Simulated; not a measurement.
# Cu2O (Cuprite) (Pn-3m): reference runs

Reference runs on Cu2O (Cuprite): the cell as given and a disturbed copy.

All numbers are computed with an electronic-structure code; they aren't measurements. Logs are shortened: lines on timing, memory, paths and dates and some standing lists are left out, and cuts for length are marked.

**Experimental background.**

“Importance of surface oxygen vacancies for ultrafast hot carrier relaxation and transport in Cu2O”, 2021, arxiv:2103.03167 quotes, for a bulk crystal of Cu2O: band gap 2.17 eV (direct).

How close the calculation comes is told below.

### 1 The crystal as given

Symmetry: Pn-3m, No. 224, cubic system. Conventional cell: a = 4.260 Å, b = 4.260 Å, c = 4.260 Å, α = 90.00°, β = 90.00°, γ = 90.00°. Cu (site symmetry -3m) has 2 O at 1.84 Å as nearest neighbours. Around O (site symmetry -43m) lie 4 Cu at 1.84 Å.

### 2 Single point, PBE

File input.yaml:

```yaml
crystal:
  lattice:
    - [4.26, 0.0, 0.0]
    - [0.0, 4.26, 0.0]
    - [0.0, 0.0, 4.26]
  atoms:
    - { symbol: Cu, position: [0.75, 0.25, 0.75] }
    - { symbol: Cu, position: [0.75, 0.75, 0.25] }
    - { symbol: Cu, position: [0.25, 0.75, 0.75] }
    - { symbol: Cu, position: [0.25, 0.25, 0.25] }
    - { symbol: O, position: [0.5, 0.5, 0.5] }
    - { symbol: O, position: [0.0, 0.0, 0.0] }
hamiltonian:
  xc: pbe
  pseudopotentials: { kind: paw }
kpoints:
  mp_grid: { grid: [6, 6, 6] }
scf:
  occupations: { method: fermi_dirac, width: 0.05 }
output:
  forces: true
  stress: true
  eigenvalues: true
```

Potentials or basis: built-in PAW.

Started as:

```console
dft run input.yaml --threads 2 --pin off --max-ram 5120MiB --backend cpu --events-out ev --progress --plain --runs-dir out
```

The program printed:

```text
Warning: RAYON_NUM_THREADS=2 ignored (pool sized by the plan → 2); use --threads N
Engine: dft, x86_64-unknown-linux-gnu
Pseudopotentials: kind: paw
Pseudopotential: Cu, paw, valence charge 19, recommended cutoff 420 eV (normal), Cu.paw
Pseudopotential: O, paw, valence charge 6, recommended cutoff 420 eV (normal), O.paw
Functional definition: PBE
  parameter kappa = 0.804
  parameter beta = 0.06672455060314922
  exchange = pbe_x(kappa = kappa, mu = beta*pi^2/3)
  correlation = pbe_c(beta = beta)
Crystal: 6 atoms, lattice volume = 77.309 Å³
Basis set: ecut = 420 eV, 1503 PW (Γ), exchange–correlation on 60×60×60 points (8 copies of the dense FFT grid, shifted against one another)
Bands: 53, of which v1, the nominal top of the filled ones, is band 44 counted from 1 (43 counted from 0)
Symmetry: 48 space group operations
Space group: Pn-3m (ITA 224), of the structure as read, at distance tolerance 4.3e-5 Å
k-points: 20 of 216
Non-local potential: Cu, projectors of the file, l = 0: 3, l = 1: 2, l = 2: 3, l = 3: 1
Non-local potential: O, projectors of the file, l = 0: 2, l = 1: 2, l = 2: 1
PAW form: soft (Blöchl's): semilocal exchange-correlation on the pseudo side does not see the compensation charge
PAW one-centre angular grid: Cu, 590 points (default); XC on 64 Gauss nodes
PAW one-centre angular grid: O, 110 points (default); XC on 64 Gauss nodes
Initial density: superposition of atomic densities (neutral atoms: chi_scale 0, normalization atom), corrected by the library's trained network
Initial wavefunctions: pseudopotential atomic-orbital guess
Functional: x = pbe(κ = 0.804, μ = 0.2195149727645171), c = pbe(β = 0.06672455060314922)
SCF iter   1: F=—  HF=-27632.969324 eV  |F-HF|=—  |Δ(HF+E_count)|=         —  Δρ=1.54e-3  dr2=9.91e-4  ethr=1.77e-3  ⟨swp⟩=6.1  Hψ=3851  notcnv=0  defer=3
preconditioner: auto → Resta (q_TF=auto, 2.788 Å⁻¹)  ε∞=10.9  [insulator: Δε(μ)=0.536 eV  Ē_g=10.021 eV  σ=0.050 eV  W_gap=0.99  n_scr=26 (ndim 8)  ℏωp=31.6 eV  f_vac=0.023  D(μ)=0.00/eV (n_scr^D=0)  ε∞_Penn≈10.9]
SCF iter   2: F=—  HF=-27632.969842 eV  |F-HF|=—  |Δ(HF+E_count)|=   5.17e-4  Δρ=6.42e-4  dr2=2.03e-4  ethr=1.13e-6  ⟨swp⟩=3.1  Hψ=2054  notcnv=0  defer=11
SCF iter   3: F=—  HF=-27632.970051 eV  |F-HF|=—  |Δ(HF+E_count)|=   2.09e-4  Δρ=7.96e-4  dr2=2.90e-4  ethr=2.30e-7  ⟨swp⟩=2.0  Hψ=1830  notcnv=0  defer=4
automatic band count: iteration 3 solves 52 bands in place of 53: the levels show a gap, and the empty bands left out lie too high to hold charge; the band table lists the bands solved (type scf.n_extra_bands for more)
SCF iter   4: F=—  HF=-27632.970038 eV  |F-HF|=—  |Δ(HF+E_count)|=   1.32e-5  Δρ=1.58e-4  dr2=1.50e-5  ethr=2.30e-7  ⟨swp⟩=2.0  Hψ=1409  notcnv=0  defer=4
SCF iter   5: F=—  HF=-27632.969877 eV  |F-HF|=—  |Δ(HF+E_count)|=   1.61e-4  Δρ=8.83e-5  dr2=5.00e-6  ethr=1.70e-8  ⟨swp⟩=2.0  Hψ=1566  notcnv=0  defer=4
SCF iter   6: F=—  HF=-27632.969877 eV  |F-HF|=—  |Δ(HF+E_count)|=   2.17e-7  Δρ=4.86e-5  dr2=1.15e-6  ethr=5.68e-9  ⟨swp⟩=2.0  Hψ=1505  notcnv=0  defer=4
SCF iter   7: F=—  HF=-27632.969877 eV  |F-HF|=—  |Δ(HF+E_count)|=   2.66e-7  Δρ=1.70e-5  dr2=1.05e-7  ethr=1.31e-9  ⟨swp⟩=2.0  Hψ=1566  notcnv=0  defer=4
SCF iter   8: F=-27632.969877 eV  HF=-27632.969877 eV  |F-HF|=6.88e-9  |Δ(HF+E_count)|=   5.79e-8  Δρ=8.11e-6  dr2=2.56e-8  ethr=1.14e-10  ⟨swp⟩=6.2  Hψ=3355  notcnv=0
SCF 1 converged in 8 iterations: F = -27632.969877 eV  dr2 = 2.56e-8
SCF converged after 8 iterations
Free energy (F): -27632.969877 eV
Harris-Foulkes:  -27632.969877 eV  (|F-HF|=6.88e-9)
Internal energy: -27632.969792 eV  (E = F + TS)
E sigma→0 (E₀):  -27632.969834 eV
Entropy (-TS):   -0.000085 eV (-0.014 meV/atom)
Fermi energy:    11.314102 eV
--- Per-component energies (eV) ---
  E_band       = -1830.437302
  E_kinetic    = 1544.913022
  E_local      = -19739.514583  (includes V_loc(G=0)·N_el)
  E_nonlocal   = 1675.960997
  E_hartree    = 8615.981312
  E_xc         = -498.753654
  E_vxc        = -641.148842  (∫ρ·V_xc dr)
  E_paw        = -6981.303801  (= ΣΔE_a)
  E_vpaw       = -1902.637576  (= ΣTr[D̂ρ^β])
  E_aug_tail   = 0.006066  (compensation charges beyond the density's cutoff)
  E_ewald      = -12250.259150
  E_smearing   = -0.000085  (= −TS)
  E_closure    = 0.000000  (closes the sum)
  Σ components = -27632.969877   (vs F -27632.969877, Δ=0.00e0)
--- Forces (eV/Å), atoms counted from 1 ---
  atom   1  Cu     0.00000000     0.00000000     0.00000000
  atom   2  Cu     0.00000000    -0.00000000    -0.00000000
  atom   3  Cu     0.00000000     0.00000000    -0.00000000
  atom   4  Cu     0.00000000    -0.00000000    -0.00000000
  atom   5  O      0.00000000    -0.00000000    -0.00000000
  atom   6  O      0.00000000     0.00000000    -0.00000000
  max |Σ_I F_I| component: 4.63e-18 eV/Å
--- Stress (GPa, compression-positive) ---
        3.218558       0.000000       0.000000
        0.000000       3.218558       0.000000
        0.000000       0.000000       3.218558
  P = ⅓ Tr σ = 3.2186 GPa (32.186 kbar)
--- Band table (eV; the first three rows and the last of 20) ---
  k-point 0: bands = ["-101.0674", "-101.0661", "-101.0661", "-101.0661", "-58.6265", "-58.6123", "-58.6123", "-58.6123", "-58.3877", "-58.3877", "-58.3800", "-58.3800", "-58.3800", "-58.3766", "-58.3766", "-58.3766", "-9.2098", "-8.4590", "3.7048", "3.7048", "3.7048", "6.0991", "6.1481", "6.1481", "6.1481", "7.9757", "7.9757", "8.1042", "8.1042", "8.1042", "8.9877", "8.9877", "9.1012", "9.1012", "9.1012", "9.2415", "9.2415", "9.2415", "9.4441", "9.4441", "9.4441", "10.9989", "10.9989", "10.9989", "11.5329", "12.2115", "12.2115", "18.9105", "18.9105", "18.9105", "20.2743", "20.2743"]
  k-point 1: bands = ["-101.0674", "-101.0661", "-101.0660", "-101.0660", "-58.6256", "-58.6132", "-58.6122", "-58.6122", "-58.3872", "-58.3869", "-58.3805", "-58.3799", "-58.3799", "-58.3774", "-58.3768", "-58.3768", "-9.1588", "-8.5083", "3.7742", "3.8075", "3.8075", "5.5495", "5.8889", "5.8889", "6.5612", "8.0247", "8.1052", "8.1348", "8.2964", "8.2964", "8.9750", "9.0072", "9.0419", "9.1378", "9.1378", "9.1482", "9.2986", "9.2986", "9.3085", "9.4197", "9.4197", "10.1340", "10.9306", "10.9306", "11.7727", "12.6495", "13.1287", "18.4414", "18.7797", "18.7797", "18.9574", "19.6980"]
  k-point 2: bands = ["-101.0671", "-101.0664", "-101.0660", "-101.0660", "-58.6230", "-58.6158", "-58.6122", "-58.6122", "-58.3858", "-58.3849", "-58.3819", "-58.3795", "-58.3795", "-58.3794", "-58.3772", "-58.3772", "-9.0200", "-8.6440", "3.9915", "4.0834", "4.0834", "4.9161", "5.3765", "5.3765", "7.0164", "8.0082", "8.1749", "8.4100", "8.6179", "8.6179", "8.7882", "8.8610", "8.9453", "9.0611", "9.0887", "9.0887", "9.2152", "9.2604", "9.3452", "9.3452", "9.5931", "9.5931", "10.7475", "10.7475", "12.4247", "13.7306", "13.7342", "16.9927", "18.5183", "18.5183", "18.6360", "18.9419"]
  k-point 19: bands = ["-101.0665", "-101.0663", "-101.0663", "-101.0663", "-58.6271", "-58.6121", "-58.6121", "-58.6121", "-58.3869", "-58.3869", "-58.3869", "-58.3770", "-58.3770", "-58.3768", "-58.3768", "-58.3768", "-9.0298", "-8.5369", "3.8013", "3.8013", "3.8013", "5.2657", "5.2657", "5.2657", "7.7611", "7.7611", "7.7611", "8.4758", "8.4758", "8.7109", "8.7109", "8.7109", "9.0563", "9.0563", "9.0563", "9.2537", "9.2537", "9.2537", "9.3904", "9.3904", "10.0134", "10.4303", "10.4303", "10.4303", "13.4227", "13.4227", "13.4227", "15.8722", "15.8722", "15.8722", "18.0572", "18.6625"]
```

Wall time 3.6 s (2 threads of Intel Xeon at 2.70GHz, shared host); peak memory 0.41 GiB.

Results:

- Free energy: -27632.9699 eV
- Pressure: 3.2 GPa
- Band gap on the k mesh: 0.53 eV, direct

Caveat: the pressure holds a Pulay correction of +0.4 GPa for the finite cutoff.

### 3 Single point, PBE (atoms moved at random, drawn with an rms of 0.05 Å)

File input.yaml:

```yaml
crystal:
  lattice:
    - [4.26, 0.0, 0.0]
    - [0.0, 4.26, 0.0]
    - [0.0, 0.0, 4.26]
  atoms:
    - { symbol: Cu, position: [0.749158, 0.238441, 0.741063] }
    - { symbol: Cu, position: [0.749895, 0.745854, 0.236654] }
    - { symbol: Cu, position: [0.244385, 0.754534, 0.755755] }
    - { symbol: Cu, position: [0.255272, 0.254842, 0.248605] }
    - { symbol: O, position: [0.496757, 0.508016, 0.504654] }
    - { symbol: O, position: [-0.001274, 0.002518, -0.000322] }
hamiltonian:
  xc: pbe
  pseudopotentials: { kind: paw }
kpoints:
  mp_grid: { grid: [6, 6, 6] }
scf:
  occupations: { method: fermi_dirac, width: 0.05 }
output:
  forces: true
  stress: true
  eigenvalues: true
  write_density: true
  write_potential: true
  elf: true
  volumetric_format: npy
```

Potentials or basis: built-in PAW.

Started as:

```console
dft run input.yaml --threads 2 --pin off --max-ram 5120MiB --backend cpu --events-out ev --progress --plain --runs-dir out
```

The program printed:

```text
[... 72 lines left out ...]
  k-point 1: bands = ["-101.0999", "-101.0632", "-101.0581", "-101.0514", "-58.6621", "-58.6129", "-58.6034", "-58.5929", "-58.4086", "-58.4071", "-58.3827", "-58.3793", "-58.3743", "-58.3713", "-58.3696", "-58.3668", "-9.1747", "-8.4853", "3.7469", "3.8076", "3.8386", "5.5405", "5.8690", "5.9000", "6.5835", "8.0235", "8.1061", "8.1288", "8.2891", "8.3102", "8.9713", "9.0039", "9.0371", "9.1165", "9.1333", "9.1655", "9.2910", "9.3088", "9.3235", "9.4171", "9.4264", "10.1310", "10.9124", "10.9272", "11.7646", "12.6548", "13.1235", "18.4289", "18.7323", "18.8083", "18.9661", "19.6873", "19.7200"]
  k-point 2: bands = ["-101.0999", "-101.0632", "-101.0582", "-101.0514", "-58.6619", "-58.6122", "-58.6040", "-58.5933", "-58.4084", "-58.4069", "-58.3824", "-58.3784", "-58.3752", "-58.3714", "-58.3702", "-58.3671", "-9.0497", "-8.6070", "3.9594", "4.0682", "4.1167", "4.9173", "5.3807", "5.3968", "7.0263", "8.0098", "8.1721", "8.4036", "8.6008", "8.6190", "8.7853", "8.8521", "8.9463", "9.0530", "9.0806", "9.0985", "9.2102", "9.2409", "9.3409", "9.3576", "9.5946", "9.6341", "10.7246", "10.7521", "12.4153", "13.7168", "13.7388", "16.9948", "18.4649", "18.5569", "18.6336", "18.9195", "18.9741"]
  k-point 111: bands = ["-101.0999", "-101.0632", "-101.0581", "-101.0514", "-58.6624", "-58.6133", "-58.6031", "-58.5927", "-58.4089", "-58.4074", "-58.3845", "-58.3770", "-58.3758", "-58.3707", "-58.3697", "-58.3660", "-9.0517", "-8.5078", "3.7507", "3.8174", "3.8354", "5.2647", "5.2693", "5.2765", "7.7472", "7.7677", "7.7701", "8.4733", "8.4760", "8.7060", "8.7087", "8.7176", "9.0494", "9.0553", "9.0574", "9.2459", "9.2484", "9.2649", "9.3856", "9.3897", "10.0090", "10.4074", "10.4228", "10.4267", "13.3608", "13.4551", "13.4891", "15.7825", "15.8265", "15.9683", "18.0611", "18.6534", "24.8765"]
```

rho_z.tsv:

```text
# z_ang	rho[e/angstrom^3]
# format = dft-planar-average/11
# lattice	4.260000000	0.000000000	0.000000000
# lattice	0.000000000	4.260000000	0.000000000
# lattice	0.000000000	0.000000000	4.260000000
# sites	6
# site	29	3.191413080	1.015758660	3.156928380
# site	29	3.194552700	3.177338040	1.008146040
# site	29	1.041080100	3.214314840	3.219516300
# site	29	1.087458720	1.085626920	1.059057300
# site	8	2.116184820	2.164148160	2.149826040
# site	8	-0.005427240	0.010726680	-0.001371720
0.000000	4.993497e-1
0.142000	4.896109e-1
0.284000	4.802806e-1
0.426000	5.428192e-1
0.568000	8.030927e-1
0.710000	1.405080e0
[... 22 lines left out ...]
3.976000	4.597718e-1
4.118000	4.829249e-1
```

v_z.tsv:

```text
# z_ang	v_es[eV]	v_tot[eV]
# format = dft-planar-average/11
# xc	pbe
# density_cutoff_ev	1680
# datasets	Cu=:simpson_from_first_knot:soft	O=:simpson_from_first_knot:soft
# lattice	4.260000000	0.000000000	0.000000000
# lattice	0.000000000	4.260000000	0.000000000
# lattice	0.000000000	0.000000000	4.260000000
# sites	6
# site	29	3.191413080	1.015758660	3.156928380
# site	29	3.194552700	3.177338040	1.008146040
# site	29	1.041080100	3.214314840	3.219516300
# site	29	1.087458720	1.085626920	1.059057300
# site	8	2.116184820	2.164148160	2.149826040
# site	8	-0.005427240	0.010726680	-0.001371720
0.000000	8.665358e0	-1.361021e0
0.142000	8.434972e0	-1.703172e0
0.284000	7.671876e0	-2.670915e0
0.426000	6.280738e0	-4.293840e0
0.568000	4.708481e0	-6.097548e0
0.710000	3.250659e0	-7.795666e0
[... 22 lines left out ...]
3.976000	8.112895e0	-2.087442e0
4.118000	8.622131e0	-1.432152e0
```

Wall time 31 s (2 threads of Intel Xeon at 2.70GHz, shared host); peak memory 0.59 GiB.

Results:

- Free energy: -27632.9365 eV
- Pressure: 3.3 GPa
- Largest force: 0.574 eV/Å
- Band gap on the k mesh: 0.53 eV, direct

Forces in eV/Å, atoms in the order of the input:
```
Cu  -0.272  0.399 -0.165
Cu  -0.315 -0.206  0.433
Cu   0.310 -0.249 -0.274
Cu  -0.158 -0.060 -0.044
O    0.293 -0.155 -0.160
O    0.142  0.271  0.210
```

Stress tensor (GPa, compression positive):
```
 3.27 -0.65 -0.74
-0.65  3.26  0.27
-0.74  0.27  3.25
```

Levels at points of the mesh, in eV from the valence-band top:
```
              k point  band 40  band 41  band 42  band 43  band 44  band 45  band 46  band 47  band 48  band 49
   (0.00, 0.00, 0.00)    -1.55    -1.54    -0.01    -0.01     0.00     0.53     1.22     1.23     7.87     7.89
  (0.00, 0.00, -0.50)    -1.66    -1.20    -1.15    -0.41    -0.38     2.22     2.28     4.16     4.28     7.34
  (0.00, -0.50, 0.00)    -1.65    -1.22    -1.14    -0.42    -0.37     2.21     2.28     4.18     4.26     7.33
 (0.00, -0.50, -0.50)    -1.46    -1.24    -1.16    -0.68    -0.60     1.88     1.94     3.81     3.85     6.78
  (-0.50, 0.00, 0.00)    -1.66    -1.20    -1.16    -0.41    -0.38     2.22     2.27     4.21     4.22     7.36
 (-0.50, 0.00, -0.50)    -1.47    -1.23    -1.16    -0.67    -0.61     1.88     1.92     3.81     3.85     6.75
 (-0.50, -0.50, 0.00)    -1.47    -1.22    -1.17    -0.66    -0.62     1.85     1.95     3.82     3.85     6.76
(-0.50, -0.50, -0.50)    -1.60    -0.98    -0.58    -0.57    -0.56     2.37     2.46     2.50     4.79     4.83
```

Caveat: the pressure holds a Pulay correction of +0.4 GPa for the finite cutoff.

### 4 Comparison with measurements

Step 2. A measured gap of Cu2O is 2.17 eV (direct; quoted in “Importance of surface oxygen vacancies for ultrafast hot carrier relaxation and transport in Cu2O”, 2021, arxiv:2103.03167); the calculated 0.53 eV misses it by -1.64 eV. So large a miss can be the level of theory's own, or it may mean another phase, state or a wrong row. The value is that of PBE on a finite k mesh, which can miss the band edges, without temperature or zero-point motion. Semilocal functionals fall short of measured gaps as a rule.
